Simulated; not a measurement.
Runs of the program on LaSi3Ir. The structure is tetragonal, space group I4mm (No. 107). Conventional cell: a = 4.278 Å, b = 4.278 Å, c = 9.830 Å, α = 90.00°, β = 90.00°, γ = 90.00°. Ir (site symmetry 4mm) is surrounded by 5 Si at 2.38 to 2.40 Å. La (site symmetry 4mm) has 12 Si at 3.15 to 3.34 Å and 5 Ir at 3.39 Å as nearest neighbours. Around Si (site symmetry 4mm) lie 1 Ir at 2.40 Å and 4 Si at 2.60 Å. Around Si (site symmetry 2mm) lie 2 Ir at 2.38 Å and 2 Si at 2.60 Å.

```csv
task,level,spin,cell,k mesh,cutoff (eV),smearing,points for each segment of the path,gap on the mesh (eV),pressure (GPa),relaxed volume (Å³/atom),largest force (eV/Å)
relaxation of cell and atoms,PBE+D3(BJ),off,relaxed,9 × 9 × 9,420,fermi-dirac 0.05 eV,-,none,0.0,(b),-
band structure,r2SCAN,"SOC, no magnetisation",as given,7 × 7 × 7,500,fermi-dirac 0.05 eV,14,none,(a),-,0.33
relaxation of cell and atoms,PBE+D4,off,relaxed,9 × 9 × 9,420,fermi-dirac 0.05 eV,-,none,0.0,17.69,-
relaxation of cell and atoms,PBEsol+D3(BJ),off,relaxed,9 × 9 × 9,420,fermi-dirac 0.05 eV,-,none,0.0,17.20,-
single point,PBE,off,as given,9 × 9 × 9,420,gaussian 0.013 eV,-,none,2.4,-,0.39
single point,PBE,off,as given,9 × 9 × 9,420,gaussian 0.014 eV,-,none,2.4,-,0.39
relaxation of cell and atoms,PBEsol+D4,off,relaxed,9 × 9 × 9,420,fermi-dirac 0.05 eV,-,-,0.0,17.43,-
```

Alike in all rows: potentials or basis built-in PAW.

Task: Estimate the missing entries.

Result: (a) 1.1; (b) 17.68.

Caveats: the plane-wave basis is chosen anew once the cell has moved, so the energies of steps on either side of that aren't comparable (some runs); pairwise dispersion overbinds metals, which lowers pressure and volume (some runs); the PAW data sets come from PBE, with cores solved anew for the run's functional, which leaves a small shift of forces and pressure (some runs); the magnetic or orbital state may not be the lowest (some runs).

A k mesh can miss the band edges, and rows without SOC leave out spin-orbit coupling on Ir, La.

A gap of «none» marks a metal or a gap under the smearing width.

Wall time of the runs with 5 atoms in the input: PBE single point (2 runs), 9.8 to 13 s each; PBEsol+D4 cell relaxation, 53 s; PBE+D3(BJ) cell relaxation, 57 s; PBE+D4 cell relaxation, 61 s; PBEsol+D3(BJ) cell relaxation, 63 s; r2SCAN band structure with spin-orbit coupling, 3.3 min. They ran on 2 threads of Intel Xeon Platinum 8259CL (Skylake/Cascade Lake). Launch command: `dft run input.yaml --threads 2 --pin off --max-ram 5632MiB --backend cpu --events-out ev --progress --plain --runs-dir out`. Each time covers all that its run computed. The hosts were shared, and the program was a development build.
